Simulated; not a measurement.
**BeNi across functionals**

```yaml
crystal:
  lattice:
    - [2.58700, 0.00000, 0.00000]
    - [0.00000, 2.58700, 0.00000]
    - [0.00000, 0.00000, 2.58700]
  atoms:
    - { symbol: Be, position: [0.00000, 0.00000, 0.00000] }
    - { symbol: Ni, position: [0.50000, 0.50000, 0.50000] }
```

Atoms are numbered in the order listed.

The cell is the one relaxed in the Materials Project (mp-1033), not relaxed further here; entries there can be hypothetical.

Spin polarisation is left out, and whether a magnetic state lies lower isn't shown here.

One fixed cell is solved with several functionals by PAW with the default files, scalar-relativistically. A positive pressure means that the functional wants a larger cell.

The PAW files were made with PBE; their cores are remade for each functional.

Settings: a Γ-centred 14×14×14 k mesh, Fermi–Dirac smearing of 0.03 eV, cutoff 420 eV, no spin polarisation; the PAW files were made with PBE, and the program remakes their frozen cores for this functional.

Cutoffs: PBEsol 420 eV, LDA 420 eV, r²SCAN 500 eV, PBE 420 eV.

Q: Order the settings by the pressure that they give at this fixed cell, lowest first.
A. LDA
B. PBE
C. r²SCAN
D. PBEsol

A: A (-7.52 GPa), D (-0.89 GPa), C (0.30 GPa), B (5.37 GPa).

```
setting  P (GPa)  lowest level at Γ above −25 eV, from the valence-band top or, without a gap, the Fermi level (eV)
 PBEsol    -0.89                                                                                             -10.52
    LDA    -7.52                                                                                             -10.42
 r²SCAN     0.30                                                                                             -11.21
    PBE     5.37                                                                                             -10.52
```

Timing: 4 timed runs behind this (inputs of 2 atoms) needed 2.2 to 12 s of wall time each, on one thread of Arm Neoverse V2 (where recorded). Launch command: `dft run input.yaml --threads 1 --pin off --max-ram 2048MiB --backend cpu --events-out ev --progress --plain --runs-dir out`. Some hosts were shared, and the program was a development build.
